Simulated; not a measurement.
**TiO: a faulty run and its cure**

Intended: TiO, PBEsol, plane waves and PAW. The input:

```yaml
crystal:
  lattice:
    - [3.0309987015, 0.0, 0.0]
    - [-1.5154993507, 2.6249218743, 0.0]
    - [0.0, 0.0, 3.2377]
  atoms:
    - { symbol: Ti, position: [0.6465867432, 0.3285500239, -0.0039764974] }
    - { symbol: O, position: [0.0695383463, 0.0278028504, 0.5587958749] }
basis:
  ecutwfc: 420
kpoints:
  mp_grid: { grid: [6, 6, 6] }
hamiltonian:
  xc: pbesol
scf:
  occupations: { method: gaussian, width: 0.1 }
output:
  forces: true
  stress: true
  eigenvalues: true
relax:
  adjacent_minimum: "off"
  f_tol: 0.005
  max_steps: 2
  cell: { stress_tol: 0.05 }
```

Command:

```bash
dft run input.yaml --threads 1 --pin off --max-ram 2560MiB --backend cpu --events-out ev --progress --plain --runs-dir out
```

Output, shortened (HF is the Harris–Foulkes energy, dr2 the density residual in eV):

```text
PAW frozen core: O, regenerated for the run's functional, and the local potential with it (the file was generated under x = pbe(κ = 0.804, μ = 0.2195), c = pbe(β = 0.0667))
Initial density: superposition of atomic densities, corrected by the library's trained network
SCF iter   1: HF=-3036.138137 eV  Δρ=1.72e-2  dr2=5.37e-2
SCF iter   2: HF=-3036.124322 eV  Δρ=3.92e-3  dr2=1.55e-3
SCF iter   3: HF=-3036.124326 eV  Δρ=1.84e-3  dr2=3.28e-4
SCF iter   4: HF=-3036.124410 eV  Δρ=1.43e-4  dr2=2.82e-6
   ...
SCF 1 converged in 6 iterations: F = -3036.124403 eV  dr2 = 5.36e-9
relax step   1: F+E_penalty+E_count = -3036.12440292 eV  Δ(F+E_penalty+E_count) = +0.000e0 eV  max|allowed force component| = 4.504e-1 eV/Å  Δτ_max = 0.0000 Å  P = -34.883 GPa  Ω = 25.760 Å³  (6 SCF iters, dr2 threshold 1.00e-7 eV, accepted)
Crystal: 2 atoms, lattice volume = 22.883 Å³
Basis set: ecut = 420 eV, 439 PW (Γ), exchange–correlation on 48×48×48 points (8 copies of the dense FFT grid, shifted against one another)
Initial density: handed on by an earlier stage of this run
SCF iter   6: HF=-3036.788821 eV  Δρ=9.85e-6  dr2=1.39e-8
SCF iter   7: HF=-3036.788821 eV  Δρ=1.63e-6  dr2=3.81e-10
SCF iter   8: F=-3036.788821 eV  HF=-3036.788821 eV  Δρ=2.96e-7  dr2=8.10e-12
SCF 2 converged in 8 iterations: F = -3036.788821 eV  dr2 = 8.10e-12
relax step   2: F+E_penalty+E_count = -3036.78882119 eV  Δ(F+E_penalty+E_count) = -6.644e-1 eV  max|allowed force component| = 6.634e-1 eV/Å  Δτ_max = 0.0356 Å  P = -27.776 GPa  Ω = 22.883 Å³  energy of the carried Pulay correction = +1.006e-2 eV  (8 SCF iters, accepted)
Step failed. What follows is not a result of the run: it is the report of the last solve that finished, which converged after 8 SCF iterations.
Free energy (F): -3036.788821 eV
E sigma→0 (E₀):  -3036.788767 eV
Entropy (-TS):   -0.000109 eV (-0.054 meV/atom)
Fermi energy:    13.704558 eV
--- Forces (eV/Å), atoms counted from 1 ---
  atom   1  Ti     0.66342977     0.30273394     0.60934934
  atom   2  O     -0.66343013    -0.30273409    -0.60934737
--- Stress (GPa, compression-positive) ---
      -23.885484      -1.157982       4.125989
       -1.157982     -23.771138       1.965612
        4.125989       1.965612     -37.451797
  P = ⅓ Tr σ = -28.3695 GPa (-283.695 kbar)
```

Task: What is wrong, and how is it cured?

Result: The fault is a relaxation cut at too few steps. Forces or stress still stood over their tolerances at the last step allowed. The cure is more steps.

Fix:

```diff
 relax:
-  max_steps: 2
+  max_steps: 100
```

Result of the mended run: a pressure of 0.00 GPa, no gap.

The mended run took 42 s on 1 thread of Intel(R) Xeon(R) Platinum 8259CL CPU @ 2.50GHz (Skylake/Cascade Lake), with other jobs on the host, peak memory 0.42 GiB.

This form isn't the usual stable structure of the compound.